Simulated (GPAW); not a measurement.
# In2Au (Fm-3m) in GPAW: convergence with plane-wave cutoff (eV)

Aim: find how far plane-wave cutoff (eV) must go before the results for In2Au settle, at PBE. This setting moves, with any that are tied to it; all else stays.

Program: GPAW 26.7.0. These are calculated values, not measurements. Logs are shortened: lines on timing, memory, paths and dates and some standing lists are left out, and cuts for length are marked. The log counts tension as positive stress, the text compression.

### Step 1. Starting point

Symmetry: Fm-3m, No. 225, cubic system. Conventional cell: a = 6.502 Å, b = 6.502 Å, c = 6.502 Å, α = 90.00°, β = 90.00°, γ = 90.00°. Au (site symmetry m-3m) is surrounded by 8 In at 2.82 Å. Around In (site symmetry -43m) lie 4 Au at 2.82 Å.

### Step 2. With plane-wave cutoff (eV) 200

File run.py:

```python
from ase import Atoms
from ase.dft.bandgap import bandgap
from ase.io import write
from ase.units import GPa
from gpaw import GPAW, PW

atoms = Atoms(['Au', 'In', 'In'],
              cell=[[0.0, 3.251, 3.251],
                    [3.251, 0.0, 3.251],
                    [3.251, 3.251, 0.0]],
              scaled_positions=[[0.0, 0.0, 0.0],
                                [0.75, 0.75, 0.75],
                                [0.25, 0.25, 0.25]],
              pbc=True)

calc = GPAW(mode=PW(200),
            xc='PBE',
            kpts={'size': (6, 6, 6), 'gamma': True},
            occupations={'name': 'fermi-dirac', 'width': 0.05},
            nbands=32,
            convergence={'density': 1e-05, 'energy': 1e-05},
            maxiter=100,
            txt='gpaw.txt')
atoms.calc = calc
energy = atoms.get_potential_energy()
forces = atoms.get_forces()
stress = atoms.get_stress()
calc.write('gs.gpw')
write('result.traj', atoms)
print(f'Energy: {energy:.6f} eV')
print('Forces (eV/A):')
print(forces.round(4))
print('Stress (GPa):', (stress / GPa).round(3))
print('Fermi level:', round(calc.get_fermi_level(), 4), 'eV')
print(f'Gap: {bandgap(calc)[0]:.4f} eV, direct: {bandgap(calc, direct=True)[0]:.4f} eV')
```

Potentials or basis: GPAW PAW data sets (gpaw-data 1.2.1), pw.

The run is started by

```
OMP_NUM_THREADS=1 python run.py
```

Wall time 5.9 s (1 thread of Arm Neoverse V2, shared host); peak memory 0.13 GiB.

What came out:

```yaml
Free_energy: -6.7472 eV
Pressure: -18.8 GPa
Band_gap_on_the_k_mesh: none (metal or under the smearing width)
```

### Step 3. With plane-wave cutoff (eV) 250

run.py, as its differences from that of step 2:

```diff
@@ -15,3 +15,3 @@
 
-calc = GPAW(mode=PW(200),
+calc = GPAW(mode=PW(250),
             xc='PBE',
```

Potentials or basis: GPAW PAW data sets (gpaw-data 1.2.1), pw.

The run is started by

```
OMP_NUM_THREADS=1 python run.py
```

Run time: 8.7 s. Hardware: 1 thread of Arm Neoverse V2, shared host; peak memory 0.14 GiB.

What came out:

| Item | Value |
| --- | --- |
| Free energy | -8.0207 eV |
| Pressure | 3.7 GPa |
| Band gap on the k mesh | none (metal or under the smearing width) |

### Step 4. With plane-wave cutoff (eV) 300

run.py, as its differences from that of step 3:

```diff
@@ -15,3 +15,3 @@
 
-calc = GPAW(mode=PW(250),
+calc = GPAW(mode=PW(300),
             xc='PBE',
```

The run is started by

```
OMP_NUM_THREADS=1 python run.py
```

Wall time 8.4 s (1 thread of Arm Neoverse V2, shared host); peak memory 0.14 GiB.

What came out:

| Quantity | Value |
| --- | --- |
| Free energy | -8.3543 eV |
| Pressure | 2.1 GPa |
| Band gap on the k mesh | none (metal or under the smearing width) |

### Step 5. With plane-wave cutoff (eV) 350

run.py, as its differences from that of step 4:

```diff
@@ -15,3 +15,3 @@
 
-calc = GPAW(mode=PW(300),
+calc = GPAW(mode=PW(350),
             xc='PBE',
```

The run is started by

```
OMP_NUM_THREADS=1 python run.py
```

It took 8.9 s on 1 thread of Arm Neoverse V2, shared host; peak memory 0.15 GiB.

What came out:

```yaml
Free_energy: -8.7796 eV
Pressure: 1.5 GPa
Band_gap_on_the_k_mesh: none (metal or under the smearing width)
```

### Step 6. With plane-wave cutoff (eV) 400

run.py, as its differences from that of step 5:

```diff
@@ -15,3 +15,3 @@
 
-calc = GPAW(mode=PW(350),
+calc = GPAW(mode=PW(400),
             xc='PBE',
```

Potentials or basis: GPAW PAW data sets (gpaw-data 1.2.1), pw.

The run is started by

```
OMP_NUM_THREADS=1 python run.py
```

It took 15 s on 1 thread of Arm Neoverse V2, shared host; peak memory 0.16 GiB.

What came out:

```
Free energy            : -9.1068 eV
Pressure               : 2.5 GPa
Band gap on the k mesh : none (metal or under the smearing width)
```

### Step 7. With plane-wave cutoff (eV) 500

run.py, as its differences from that of step 6:

```diff
@@ -15,3 +15,3 @@
 
-calc = GPAW(mode=PW(400),
+calc = GPAW(mode=PW(500),
             xc='PBE',
```

The run is started by

```
OMP_NUM_THREADS=1 python run.py
```

Run time: 16 s. Hardware: 1 thread of Arm Neoverse V2, shared host; peak memory 0.16 GiB.

The run converged. Its results:

| Property | Result |
| --- | --- |
| Free energy | -9.3882 eV |
| Pressure | 4.9 GPa |
| Band gap on the k mesh | none (metal or under the smearing width) |

### Step 8. With plane-wave cutoff (eV) 600

run.py, as its differences from that of step 7:

```diff
@@ -15,3 +15,3 @@
 
-calc = GPAW(mode=PW(500),
+calc = GPAW(mode=PW(600),
             xc='PBE',
```

The run is started by

```
OMP_NUM_THREADS=1 python run.py
```

Wall time 22 s (1 thread of Arm Neoverse V2, shared host); peak memory 0.18 GiB.

It converged, with:

```
Free energy            : -9.4238 eV
Pressure               : 5.7 GPa
Band gap on the k mesh : none (metal or under the smearing width)
```

### Step 9. With plane-wave cutoff (eV) 800

run.py, as its differences from that of step 8:

```diff
@@ -15,3 +15,3 @@
 
-calc = GPAW(mode=PW(600),
+calc = GPAW(mode=PW(800),
             xc='PBE',
```

Potentials or basis: GPAW PAW data sets (gpaw-data 1.2.1), pw.

The run is started by

```
OMP_NUM_THREADS=1 python run.py
```

Run time: 30 s. Hardware: 1 thread of Arm Neoverse V2, shared host; peak memory 0.21 GiB.

It converged, with:

- Free energy: -9.4414 eV
- Pressure: 5.6 GPa
- Band gap on the k mesh: none (metal or under the smearing width)

### Step 10. With plane-wave cutoff (eV) 1000

run.py, as its differences from that of step 9:

```diff
@@ -15,3 +15,3 @@
 
-calc = GPAW(mode=PW(800),
+calc = GPAW(mode=PW(1000),
             xc='PBE',
```

Potentials or basis: GPAW PAW data sets (gpaw-data 1.2.1), pw.

The run is started by

```
OMP_NUM_THREADS=1 python run.py
```

gpaw.txt:

```text
__  _  _
 | _ |_)|_||  |
 |__||  | ||/\| - 26.7.0

Input parameters:
  mode=PW(ecut=1000.0),
  convergence={'density': 1e-05, 'energy': 1e-05},
  kpts=MonkhorstPack(size=(6, 6, 6), gamma=True),
  maxiter=100,
  nbands=32,
  occupations=Occupations(name='fermi-dirac', width=0.05),
  xc=XC(name='PBE')

Diagonalizing LCAO Hamiltonian
Converting LCAO to pw mode

                      In

            In

       Au

Atoms  # Å, Bohr magnetons
|   | symbol |        x |        y |        z |    initial magnetic moments |
|---|--------|----------|----------|----------|-----------------------------|
| 0 |     Au | 0.000000 | 0.000000 | 0.000000 | ( 0.0000,  0.0000,  0.0000) |
| 1 |     In | 4.876500 | 4.876500 | 4.876500 | ( 0.0000,  0.0000,  0.0000) |
| 2 |     In | 1.625500 | 1.625500 | 1.625500 | ( 0.0000,  0.0000,  0.0000) |

Unit cell  # Å
| periodic |        x |        y |        z |  lengths |    angles |
|----------|----------|----------|----------|----------|-----------|
|      yes | 0.000000 | 3.251000 | 3.251000 | 4.597608 | 60.000000 |
|      yes | 3.251000 | 0.000000 | 3.251000 | 4.597608 | 60.000000 |
|      yes | 3.251000 | 3.251000 | 0.000000 | 4.597608 | 60.000000 |

Number of symmetries: 48
Symmetry operations  # r_c * U_cc + t_c -> r_c
|    | kind |            matrix            |
|----|------|------------------------------|
|  0 |  σ   |  1, 0, 0,  1, 0,-1,  1,-1, 0 |
|  1 |  C2  |  1, 0, 0,  1,-1, 0,  1, 0,-1 |
|  2 |  E   |  1, 0, 0,  0, 1, 0,  0, 0, 1 |
|  3 |  σ   |  1, 0, 0,  0, 0, 1,  0, 1, 0 |
|  4 |  C4  |  1, 0,-1,  1, 0, 0,  1,-1, 0 |
|  5 |  S6  |  1, 0,-1,  1,-1, 0,  1, 0, 0 |
|  6 |  σ   |  1, 0,-1,  0, 1,-1,  0, 0,-1 |
|  7 |  C3  |  1, 0,-1,  0, 0,-1,  0, 1,-1 |
|  8 |  S6  |  1,-1, 0,  1, 0, 0,  1, 0,-1 |
|  9 |  C4  |  1,-1, 0,  1, 0,-1,  1, 0, 0 |
| 10 |  C3  |  1,-1, 0,  0,-1, 1,  0,-1, 0 |
| 11 |  σ   |  1,-1, 0,  0,-1, 0,  0,-1, 1 |
| 12 |  σ   |  0, 1, 0,  1, 0, 0,  0, 0, 1 |
| 13 |  C4  |  0, 1, 0,  0, 1,-1, -1, 1, 0 |
| 14 |  C3  |  0, 1, 0,  0, 0, 1,  1, 0, 0 |
| 15 |  S6  |  0, 1, 0, -1, 1, 0,  0, 1,-1 |
| 16 |  C2  |  0, 1,-1,  1, 0,-1,  0, 0,-1 |
| 17 |  σ   |  0, 1,-1,  0, 1, 0, -1, 1, 0 |
| 18 |  S4  |  0, 1,-1,  0, 0,-1,  1, 0,-1 |
| 19 |  C4  |  0, 1,-1, -1, 1, 0,  0, 1, 0 |
| 20 |  C3  |  0, 0, 1,  1, 0, 0,  0, 1, 0 |
| 21 |  σ   |  0, 0, 1,  0, 1, 0,  1, 0, 0 |
| 22 |  S6  |  0, 0, 1,  0,-1, 1, -1, 0, 1 |
| 23 |  C4  |  0, 0, 1, -1, 0, 1,  0,-1, 1 |
| 24 |  S4  |  0, 0,-1,  1, 0,-1,  0, 1,-1 |
| 25 |  C3  |  0, 0,-1,  0, 1,-1,  1, 0,-1 |
| 26 |  C2  |  0, 0,-1,  0,-1, 0, -1, 0, 0 |
| 27 |  S6  |  0, 0,-1, -1, 0, 0,  0,-1, 0 |
| 28 |  S4  |  0,-1, 1,  1,-1, 0,  0,-1, 0 |
| 29 |  C4  |  0,-1, 1,  0, 0, 1, -1, 0, 1 |
| 30 |  C2  |  0,-1, 1,  0,-1, 0,  1,-1, 0 |
| 31 |  σ   |  0,-1, 1, -1, 0, 1,  0, 0, 1 |
| 32 |  C3  |  0,-1, 0,  1,-1, 0,  0,-1, 1 |
| 33 |  S6  |  0,-1, 0,  0, 0,-1, -1, 0, 0 |
| 34 |  S4  |  0,-1, 0,  0,-1, 1,  1,-1, 0 |
| 35 |  C2  |  0,-1, 0, -1, 0, 0,  0, 0,-1 |
| 36 |  C2  | -1, 1, 0,  0, 1, 0,  0, 1,-1 |
| 37 |  S6  | -1, 1, 0,  0, 1,-1,  0, 1, 0 |
| 38 |  S4  | -1, 1, 0, -1, 0, 1, -1, 0, 0 |
| 39 |  C3  | -1, 1, 0, -1, 0, 0, -1, 0, 1 |
| 40 |  S6  | -1, 0, 1,  0, 0, 1,  0,-1, 1 |
| 41 |  C2  | -1, 0, 1,  0,-1, 1,  0, 0, 1 |
| 42 |  C3  | -1, 0, 1, -1, 1, 0, -1, 0, 0 |
| 43 |  S4  | -1, 0, 1, -1, 0, 0, -1, 1, 0 |
| 44 |  C2  | -1, 0, 0,  0, 0,-1,  0,-1, 0 |
| 45 |  i   | -1, 0, 0,  0,-1, 0,  0, 0,-1 |
| 46 |  σ   | -1, 0, 0, -1, 1, 0, -1, 0, 1 |
| 47 |  C2  | -1, 0, 0, -1, 0, 1, -1, 1, 0 |

BZ-sampling:
  Number of BZ points: 216
  Number of IBZ points: 16

  Monkhorst-Pack size: [6, 6, 6]
  Monkhorst-Pack shift: [0.08333333333333333, 0.08333333333333333, 0.08333333333333333]

K-points  # in reciprocal-cell coordinates
|     |                                coordinates |     weight |
|-----|--------------------------------------------|------------|
|   0 | (  0.00000000,   0.00000000,   0.00000000) | 0.00462963 |
|   1 | (  0.16666667,   0.16666667,   0.00000000) | 0.02777778 |
|   2 | (  0.16666667,   0.16666667,   0.16666667) | 0.03703704 |
|   3 | (  0.33333333,   0.16666667,   0.16666667) | 0.05555556 |
|   4 | (  0.33333333,   0.33333333,  -0.33333333) | 0.05555556 |
|   5 | (  0.33333333,   0.33333333,   0.00000000) | 0.02777778 |
|   6 | (  0.33333333,   0.33333333,   0.16666667) | 0.11111111 |
|   7 | (  0.33333333,   0.33333333,   0.33333333) | 0.03703704 |
|   8 | (  0.50000000,   0.33333333,  -0.33333333) | 0.11111111 |
|   9 | (  0.50000000,   0.33333333,  -0.16666667) | 0.05555556 |
| ... |                                            |            |
|  15 | (  0.50000000,   0.50000000,   0.50000000) | 0.01851852 |

Plane wave coefficients: 4960
Cutoff: 1000.0 eV

Spin-components: 1 (collinear spins)
Bands:           32
Projectors:      18
Spin-degeneracy: 2
Datatype:        complex128

Parallelization:
  kpt:    1
  domain: 1
  band:   1

Density:
  Valence electrons: 37.0
  Components: 1
  Grid points: [35 35 35]
  Charge: 0.0  # |e|

Potential:
  Grid points: [35 35 35]

species:
  Au:
    name:    Gold
    Z:       79.0
    valence: 11
    core:    68
    charge:  0.0  # [|e|]
    compensation charges:
      type: gauss
      rc: 0.42  # [Å]
      lmax: 2
    cutoffs:
      filter: 2.33  # [Å]
      core: 2.81  # [Å]
    projectors
    | kind |    occ | energy [eV] | rcut [Å] |
    |------|--------|-------------|----------|
    |   6s |  1.000 |      -5.728 |    1.323 |
    |   6p |  0.000 |      -0.775 |    1.323 |
    |   5d | 10.000 |      -6.891 |    1.323 |
    |    s |        |      21.484 |    1.323 |
    |    p |        |      26.436 |    1.323 |
    |    d |        |      20.321 |    1.323 |

    Using partial waves for Au as LCAO basis

  In:
    name:    Indium
    Z:       49.0
    valence: 13
    core:    36
    charge:  0.0  # [|e|]
    compensation charges:
      type: gauss
      rc: 0.36  # [Å]
      lmax: 2
    cutoffs:
      filter: 2.09  # [Å]
      core: 2.48  # [Å]
    projectors
    | kind |    occ | energy [eV] | rcut [Å] |
    |------|--------|-------------|----------|
    |   5s |  2.000 |      -8.203 |    1.185 |
    |   5p |  1.000 |      -2.521 |    1.244 |
    |   4d | 10.000 |     -18.629 |    1.148 |
    |    s |        |      19.008 |    1.185 |
    |    p |        |      24.691 |    1.244 |
    |    d |        |       8.583 |    1.148 |

    Using partial waves for In as LCAO basis

Reference energy: -836549.110430  # eV

eigensolver:
  PPCG
  Converge bands: occupied
  niter=2

density mixing:
  MSR1-Mixer
  Pratt-step length: 0.05
  Maximum mixing coefficient: 0.75
  Old densities: 10
  SVD Regularization: 0.005
  Good broyden scale: 1.0
  Trust region scale: 1.0
  Backstep threshold: 4.0
  History deletion threshold: 6.0
  Fourier metric: weight=20.0, sigma=0.015

occupation numbers:
  Fermi-Dirac:
    width: 0.0500  # eV

poisson solver:
  ecut: 8000.0  # eV

xc functional:
  name: PBE with 2 nearest neighbor stencil

convergence criteria:
- Maximum integral of absolute [dens]ity change: 1e-05 electrons / valence electron
- Maximum [total energy] change in last 3 cyles: 1e-05 eV / valence electron
- Maximum integral of absolute [eigenst]ate change: 4e-08 eV^2 / valence electron
maximum number of iterations: 100

SCF iterations
|iter     | |      energy | eigst |  dens |
|---------|-|-------------|-------|-------|
|iter:   1| |  -10.267870 | -0.01 |       |
|iter:   2| |  -10.033257 | -2.05 | -1.19 |
|iter:   3| |   -9.461322 | -1.78 | -1.24 |
|iter:   4| |   -9.443605 | -3.08 | -1.71 |
|iter:   5| |   -9.438978 | -3.50 | -2.02 |
|iter:   6| |   -9.439053 | -5.10 | -2.80 |
|iter:   7| |   -9.439079c| -5.60 | -3.27 |
|iter:   8| |   -9.439079c| -7.72c| -4.50 |
|iter:   9| |   -9.439079c| -7.51c| -4.70 |
|iter:  10| |   -9.439079c| -8.32c| -5.53c|

Converged in 10 steps
Energy contributions relative to reference atoms: (reference = -836549.110430)

Energy contributions:
  Kinetic:          15.624503
  Coulomb:         -14.550892
  Zero:              0.521999
  External:          0.000000
  Xc:              -11.027428
  Entropy:          -0.014521
  Spinorbit:         0.000000
  ----------------------------
  Free energy:      -9.446339
  Extrapolated:     -9.439079

dipole moment: (-22.688394, -22.688394, -22.688394)  # |e|*Ang

Fermi level: 7.822
Eigenvalues  # (at kpt = [0.000, 0.000, 0.000])
| band index |      eig [eV] | occ [0-2] |
|------------|---------------|-----------|
|          0 |        -6.982 |     2.000 |
|        ... |               |           |
|          8 |        -6.339 |     2.000 |
|          9 |        -6.339 |     2.000 |
|         10 |        -2.143 |     2.000 |
|         11 |         2.200 |     2.000 |
|         12 |         2.200 |     2.000 |
|         13 |         2.200 |     2.000 |
[... 8 lines left out ...]
|         22 |        11.623 |     0.000 |
|         23 |        12.119 |     0.000 |
|        ... |               |           |
|         31 |        25.448 |     0.000 |

No gap
No difference between direct/indirect transitions

Forces  # eV/Ang
|       x |        y |        z |
|---------|----------|----------|
| 0.00000 | -0.00000 | -0.00000 |  # Au   0
| 0.00000 |  0.00000 | -0.00000 |  # In   1
| 0.00000 | -0.00000 |  0.00000 |  # In   2

Stress tensor  # eV/Ang^3
|         x |         y |         z |
|-----------|-----------|-----------|
| -0.035692 | -0.000000 |  0.000000 |
| -0.000000 | -0.035692 |  0.000000 |
|  0.000000 |  0.000000 | -0.035692 |

# Writing to gs.gpw (mode='')
```

It took 48 s on 1 thread of Arm Neoverse V2, shared host; peak memory 0.27 GiB.

Results:

```
Free energy            : -9.4463 eV
Pressure               : 5.7 GPa
Band gap on the k mesh : none (metal or under the smearing width)
```

### Step 11. Summary

| plane-wave cutoff (eV) | energy less the tightest run, at zero smearing (meV/atom) | pressure (GPa) | SCF cycles | CPU time (s) | peak memory (GiB) |
| --- | --- | --- | --- | --- | --- |
| 200 | 899.73 | -18.80 | 10 | 5.9 | 0.13 |
| 250 | 475.25 | 3.73 | 10 | 8.7 | 0.14 |
| 300 | 364.06 | 2.09 | 10 | 8.4 | 0.14 |
| 350 | 222.26 | 1.50 | 10 | 8.9 | 0.15 |
| 400 | 113.18 | 2.51 | 10 | 15 | 0.16 |
| 500 | 19.37 | 4.95 | 10 | 16 | 0.16 |
| 600 | 7.52 | 5.67 | 10 | 22 | 0.18 |
| 800 | 1.65 | 5.64 | 10 | 30 | 0.21 |
| 1000 | 0.00 | 5.72 | 10 | 48 | 0.27 |

Against the tightest run, the pressure stays within 0.1 GPa from 600 on. Not settled before the last step: the energy (to 1 meV/atom). The tightest run that finished is the yardstick and may itself not be fully converged.

Caveats: with these Cu and Au data sets, volumes or pressures lay over 1.5 % or 2 GPa off other programs in two to four cells of ten.
